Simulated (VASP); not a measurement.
# Si (a cell with a defect) in VASP: further runs

The runs below take Si (a cell with a defect) through single point, relaxation of the atoms, with PBEsol.

All numbers are computed with VASP 6.6.1; they aren't measurements. Logs are shortened: lines on timing, memory, paths and dates and some standing lists are left out, and cuts for length are marked.

### 1 The structure

The cell holds a defect, 23 atoms: a = 11.534 Å, b = 7.689 Å, c = 7.689 Å, α = 60.00°, β = 60.00°, γ = 60.00°.

### 2 Single point, PBEsol, collinear spin, ferromagnetic start

The input, INCAR:

```
SYSTEM = Si
PREC = Accurate ; ENCUT = 350
EDIFF = 1E-5 ; ISMEAR = 0
SIGMA = 0.03 ; LREAL = Auto
LASPH = .True. ; NELM = 120
ALGO = Normal ; ISIF = 2
LWAVE = .False. ; LCHARG = .False.
ISPIN = 2 ; MAGMOM = 0 0 0 0 0 0 0 0 0 0 0 0.75 0.75 0.75 0 0 0 0 0 0.75 0 0 0
LORBIT = 11 ; NUPDOWN = 3
GGA = PS ; NBANDS = 67
NELECT = 91.0 ; KPAR = 4
```

The input, KPOINTS:

```
Automatic mesh
0
Gamma
  2 3 3
  0 0 0
```

The input, POSCAR:

```
Si
1.0
    0.0000000000      8.1555000000      8.1555000000
    5.4370000000      0.0000000000      5.4370000000
    5.4370000000      5.4370000000      0.0000000000
Si
23
Direct
    0.0000000000      0.0000000000      0.5000000000
    0.0000000000      0.5000000000      0.0000000000
    0.0000000000      0.5000000000      0.5000000000
    0.3333330000      0.0000000000      0.0000000000
    0.3333330000      0.0000000000      0.5000000000
    0.3333330000      0.5000000000      0.0000000000
    0.3333330000      0.5000000000      0.5000000000
    0.6666670000      0.0000000000      0.0000000000
    0.6666670000      0.0000000000      0.5000000000
    0.6666670000      0.5000000000      0.0000000000
    0.6666670000      0.5000000000      0.5000000000
    0.0833333333      0.1250000000      0.1250000000
    0.0833333333      0.1250000000      0.6250000000
    0.0833333333      0.6250000000      0.1250000000
    0.0833333333      0.6250000000      0.6250000000
    0.4166663333      0.1250000000      0.1250000000
    0.4166663333      0.1250000000      0.6250000000
    0.4166663333      0.6250000000      0.1250000000
    0.4166663333      0.6250000000      0.6250000000
    0.7500003333      0.1250000000      0.1250000000
    0.7500003333      0.1250000000      0.6250000000
    0.7500003333      0.6250000000      0.1250000000
    0.7500003333      0.6250000000      0.6250000000
```

Potentials or basis: VASP PAW PBE potentials, release 64 (Si).

Run with:

```
> cat potpaw_PBE.64/Si/POTCAR > POTCAR
> mpirun -np 4 vasp_std > vasp.out
```

OUTCAR:

```text
SYSTEM = Si
   PREC = Accurate
   ENCUT = 350
   EDIFF = 1E-5
   ISMEAR = 0
   LREAL = Auto
   LASPH = .True.
   NELM = 120
   ISIF = 2
   ISPIN = 2
   LORBIT = 11
   NUPDOWN = 3
   GGA = PS
   NELECT = 91.0

 ion  position               nearest neighbor table
   1  0.000  0.000  0.500-  21 2.35  13 2.35  15 2.35  12 2.35
   2  0.000  0.500  0.000-  22 2.35  14 2.35  12 2.35  15 2.35
   3  0.000  0.500  0.500-  23 2.35  15 2.35  13 2.35  14 2.35
   4  0.333  0.000  0.000-  12 2.35  16 2.35  18 2.35  17 2.35
   5  0.333  0.000  0.500-  13 2.35  17 2.35  19 2.35  16 2.35
   6  0.333  0.500  0.000-  14 2.35  18 2.35  16 2.35  19 2.35
   7  0.333  0.500  0.500-  15 2.35  19 2.35  17 2.35  18 2.35
   8  0.667  0.000  0.000-  20 2.35  21 2.35  22 2.35  16 2.35
   9  0.667  0.000  0.500-  21 2.35  20 2.35  23 2.35  17 2.35
  10  0.667  0.500  0.000-  22 2.35  20 2.35  23 2.35  18 2.35
  11  0.667  0.500  0.500-  23 2.35  22 2.35  21 2.35  19 2.35
  12  0.083  0.125  0.125-   4 2.35   2 2.35   1 2.35
  13  0.083  0.125  0.625-   5 2.35   1 2.35   3 2.35
  14  0.083  0.625  0.125-   6 2.35   2 2.35   3 2.35
  15  0.083  0.625  0.625-   7 2.35   3 2.35   1 2.35   2 2.35
  16  0.417  0.125  0.125-   4 2.35   6 2.35   5 2.35   8 2.35
  17  0.417  0.125  0.625-   5 2.35   7 2.35   4 2.35   9 2.35
  18  0.417  0.625  0.125-   6 2.35   4 2.35   7 2.35  10 2.35
  19  0.417  0.625  0.625-   7 2.35   5 2.35   6 2.35  11 2.35
  20  0.750  0.125  0.125-   8 2.35   9 2.35  10 2.35
  21  0.750  0.125  0.625-   1 2.35   9 2.35   8 2.35  11 2.35
  22  0.750  0.625  0.125-   2 2.35  10 2.35   8 2.35  11 2.35
  23  0.750  0.625  0.625-   3 2.35  11 2.35  10 2.35   9 2.35

  LATTYP: Found a face centered orthorhombic cell.
 ALAT       =     7.6890791386
 B/A-ratio  =     1.7320508076
 C/A-ratio  =     2.4494897428

  Lattice vectors:

 A1 = (   0.0000000000,   8.1555000000,   8.1555000000)
 A2 = (  -5.4370000000,   2.7185000000,   8.1555000000)
 A3 = (   5.4370000000,   0.0000000000,   5.4370000000)

Analysis of symmetry for initial positions (statically):
=====================================================================
 Subroutine PRICEL returns:
 Original cell was already a primitive cell.

 Routine SETGRP: Setting up the symmetry group for a
 face centered orthorhombic supercell.

 Subroutine GETGRP returns: Found  2 space group operations
 (whereof  2 operations were pure point group operations)
 out of a pool of  8 trial point group operations.

The static configuration has the point symmetry C_1h.

Analysis of symmetry for dynamics (positions and initial velocities):
=====================================================================
 Subroutine PRICEL returns:
 Original cell was already a primitive cell.

 Routine SETGRP: Setting up the symmetry group for a
 face centered orthorhombic supercell.

 Subroutine GETGRP returns: Found  2 space group operations
 (whereof  2 operations were pure point group operations)
 out of a pool of  8 trial point group operations.

The dynamic configuration has the point symmetry C_1h.

Analysis of structural, dynamic, and magnetic symmetry:
=====================================================================
 Subroutine PRICEL returns:
 Original cell was already a primitive cell.

 Routine SETGRP: Setting up the symmetry group for a
 face centered orthorhombic supercell.

 Subroutine GETGRP returns: Found  2 space group operations
 (whereof  2 operations were pure point group operations)
 out of a pool of  8 trial point group operations.

The overall configuration has the point symmetry C_1h.

 Subroutine INISYM returns: Found  2 space group operations
 (whereof  2 operations are pure point group operations),
 and found     1 'primitive' translations

----------------------------------------------------------------------------------------

                                     Primitive cell

  volume of cell :     482.1690

  direct lattice vectors                    reciprocal lattice vectors
     0.000000000  8.155500000  8.155500000    -0.061308320  0.061308320  0.061308320
     5.437000000  0.000000000  5.437000000     0.091962479 -0.091962479  0.091962479
     5.437000000  5.437000000  0.000000000     0.091962479  0.091962479 -0.091962479

[... 97 lines left out ...]
   dimension x,y,z NGXF=   140 NGYF=   96 NGZF=   96
   ions per type =              23
   NGX,Y,Z   is equivalent  to a cutoff of  10.09, 10.38, 10.38 a.u.
   NGXF,Y,Z  is equivalent  to a cutoff of  20.18, 20.76, 20.76 a.u.
 SYSTEM =  Si
   PREC   = accura    normal or accurate (medium, high low for compatibility)
   ISTART =      0    job   : 0-new  1-cont  2-samecut
   ICHARG =      2    charge: 1-file 2-atom 10-const
   ISPIN  =      2    spin polarized calculation?
   LNONCOLLINEAR =      F non collinear calculations
   LSORBIT =      F    spin-orbit coupling
   LASPH  =      T    aspherical Exc in radial PAW
   ENCUT  =  350.0 eV  25.72 Ry    5.07 a.u.  17.59 11.73 11.73*2*pi/ulx,y,z
   NELM   =    120;   NELMIN=  2; NELMDL= -5     # of ELM steps
   EDIFF  = 0.1E-04   stopping-criterion for ELM
   LREAL  =      T    real-space projection
   EDIFFG = 0.1E-03   stopping-criterion for IOM
   NSW    =      0    number of steps for IOM
   IBRION =     -1    ionic relax: 0-MD 1-quasi-New 2-CG
   NFREE  =      0    steps in history (QN), initial steepest desc. (CG)
   ISIF   =      2    stress and relaxation
   ISYM   =      2    0-nonsym 1-usesym 2-fastsym
   POTIM  = 0.5000    time-step for ionic-motion
   TEBEG  =    0.0;   TEEND  =   0.0 temperature during run
   PSTRESS=    0.0 pullay stress
   NELECT =      91.0000    total number of electrons
   NUPDOWN=       3.0000    fix difference up-down
   EMIN   =  10.00;   EMAX   =-10.00  energy-range for DOS
   EFERMI =   0.00;   METHOD = LEGACY
   ISMEAR =     0;   SIGMA  =   0.03  broadening in eV -4-tet -1-fermi 0-gaus
   EFERMI_NEDOS =   21; number of points for ismear=-14 and -15
   IALGO  =     38    algorithm
   IMIX   =      4    mixing-type and parameters
     AMIX     =   0.40;   BMIX     =  1.00
     AMIX_MAG =   1.60;   BMIX_MAG =  1.00
  volume/ion in A,a.u.               =      20.96       141.47
  Fermi-wavevector in a.u.,A,eV,Ry     =   0.939050  1.774548 11.997829  0.881816
  Thomas-Fermi vector in A             =   2.066324
   LORBIT       =     11    0 simple, 1 ext, 2 COOP (PROOUT), +10 PAW based schemes
   GGA     = PS    functional components
   LHFCALC =     F    Hartree Fock is set to
   AEXX    =    0.0000 exact exchange contribution
   IVDW    =     0    specifies the selected vdW correction
   LEPSILON=     F    determine dielectric tensor
   LRPA    =     F    only Hartree local field effects (RPA)
 spin polarized calculation
 Gauss-broadening in eV      SIGMA  =   0.03
  energy-cutoff  :      350.00
  volume of cell :      482.17
 maximum number of plane-waves:      7219
   NGX = 35   NGY = 23   NGZ = 23

 number of electron      90.9999991 magnetization       3.0000000

 Free energy of the ion-electron system (eV)
  ---------------------------------------------------
  ext. energy  EPLUGINS =         0.00000000
  ---------------------------------------------------
  free energy    TOTEN  =      -132.93847888 eV

  energy without entropy =     -132.93315393  energy(sigma->0) =     -132.93581641

 E-fermi :   4.6550     XC(G=0):  -9.3406

 val. band max:        5.7467957024   @ k =   0.0000   0.3333   0.0000
 cond. band min:       4.6628951653   @ k =   0.0000   0.3333   0.0000
 fundamental gap:     -1.0839005371
 Fermi energy:         5.8105552026

 spin component 1

 k-point     1 :       0.0000    0.0000    0.0000
  band No.  band energies     occupation
      1      -6.5620      1.00000
      2      -5.2706      1.00000
      3      -5.1145      1.00000
      4      -4.3154      1.00000
      5      -4.2663      1.00000
      6      -4.1691      1.00000
[... 469 lines left out ...]
     56       8.5028      0.00000
     57       8.6485      0.00000
 Fermi energy:         4.6550391039

 spin component 2

 k-point     1 :       0.0000    0.0000    0.0000
  band No.  band energies     occupation
      1      -6.4601      1.00000
      2      -5.1761      1.00000
      3      -4.9969      1.00000
      4      -4.2140      1.00000
      5      -4.1584      1.00000
      6      -4.0612      1.00000
[... 469 lines left out ...]
     56       8.6056      0.00000
     57       8.7516      0.00000
 [bands above 57 left out]

------------------------ aborting loop because EDIFF is reached ----------------------------------------

  FORCE on cell =-STRESS in cart. coord.  units (eV):
  Direction    XX          YY          ZZ          XY          YZ          ZX
  --------------------------------------------------------------------------------------
  -------------------------------------------------------------------------------------
  Total      -11.6280905    -12.3639931    -12.3639931     -0.7875882      0.5839211     -0.7875881
  in kB      -38.6384531    -41.0837505    -41.0837505     -2.6170410      1.9402848     -2.6170408
  external PRESSURE =     -40.2686514 kB  Pullay stress =       0.0000000 kB

 VOLUME and BASIS-vectors are now :
 -----------------------------------------------------------------------------
  energy-cutoff  :      350.00
  volume of cell :      482.17
      direct lattice vectors                 reciprocal lattice vectors
     0.000000000  8.155500000  8.155500000    -0.061308320  0.061308320  0.061308320
     5.437000000  0.000000000  5.437000000     0.091962479 -0.091962479  0.091962479
     5.437000000  5.437000000  0.000000000     0.091962479  0.091962479 -0.091962479

 POSITION                                       TOTAL-FORCE (eV/Angst)
 -----------------------------------------------------------------------------------
      2.71850      2.71850      0.00000        -0.010643     -0.027869     -0.087875
      2.71850      0.00000      2.71850        -0.010643     -0.087875     -0.027869
      5.43700      2.71850      2.71850         0.055159      0.000720      0.000720
      0.00000      2.71850      2.71850         0.041786     -0.156079     -0.156079
      2.71850      5.43700      2.71850         0.094642     -0.044444     -0.073291
      2.71850      2.71850      5.43700         0.094642     -0.073291     -0.044444
[... 15 lines left out ...]
      4.07775      6.79625      9.51475        -0.034675     -0.046513      0.068471
      6.79625      9.51475      9.51475         0.044137      0.037379      0.037379
 -----------------------------------------------------------------------------------
    total drift:                                0.001498     -0.000438     -0.000438

  FREE ENERGIE OF THE ION-ELECTRON SYSTEM (eV)
  ---------------------------------------------------
  free  energy   TOTEN  =      -132.9384788817 eV

  energy  without entropy=     -132.9331539313  energy(sigma->0) =     -132.93581641

 total charge

# of ion       s       p       d       tot
------------------------------------------
    1        0.756   0.912   0.000   1.668
    2        0.756   0.912   0.000   1.668
    3        0.755   0.912   0.000   1.667
    4        0.756   0.919   0.000   1.675
    5        0.753   0.920   0.000   1.673
    6        0.753   0.920   0.000   1.673
[... 15 lines left out ...]
   22        0.754   0.921   0.000   1.675
   23        0.754   0.921   0.000   1.675
--------------------------------------------------
tot         17.513  20.730   0.000  38.243

 magnetization (x)

# of ion       s       p       d       tot
------------------------------------------
    1        0.002   0.019   0.000   0.021
    2        0.002   0.019   0.000   0.021
    3        0.002   0.019   0.000   0.021
    4        0.006   0.038   0.000   0.044
    5        0.002   0.025   0.000   0.027
    6        0.002   0.025   0.000   0.027
[... 15 lines left out ...]
   22        0.001   0.028   0.000   0.030
   23        0.001   0.029   0.000   0.031
--------------------------------------------------
tot          0.157   1.002   0.000   1.159
```

Run time: 2.1 min. Hardware: 4 MPI ranks of Intel Xeon Platinum 8259CL at 2.50GHz (Skylake/Cascade Lake), shared host; peak memory 0.59 GiB.

What came out:

- Free energy: -132.9385 eV
- Largest force: 0.225 eV/Å
- Net moment: 3.00 μB per cell
- Site moments: Si +0.02, +0.04, +0.03, +0.13, +0.14, +0.05, +0.20 μB
- Valence electrons inside the program's atomic spheres: Si 1.67, 1.68, 1.61, 1.63

Forces on the atoms (eV/Å):
```
Si  -0.011 -0.028 -0.088
Si  -0.011 -0.088 -0.028
Si   0.055  0.001  0.001
Si   0.042 -0.156 -0.156
Si   0.095 -0.044 -0.073
Si   0.095 -0.073 -0.044
Si  -0.021 -0.017 -0.017
Si   0.023  0.107  0.107
Si  -0.056 -0.099  0.087
Si  -0.056  0.087 -0.099
Si  -0.002 -0.024 -0.024
Si  -0.086 -0.013 -0.013
Si   0.005  0.150 -0.012
Si   0.005 -0.012  0.150
Si   0.064 -0.023 -0.023
Si  -0.017  0.011  0.011
Si  -0.040  0.068 -0.001
Si  -0.040 -0.001  0.068
Si   0.013  0.031  0.031
Si  -0.033  0.064  0.064
Si  -0.035  0.068 -0.047
Si  -0.035 -0.047  0.068
Si   0.044  0.037  0.037
```

Caveat: the cell is charged against a uniform background, so pressure and absolute levels hang on convention; the PAW data sets were made with another functional, which shifts forces and pressure a little; the cell was measured hot, at 618 K; the total moment is fixed, so each spin has its own Fermi level.

(Continued in part 2 of 2.)
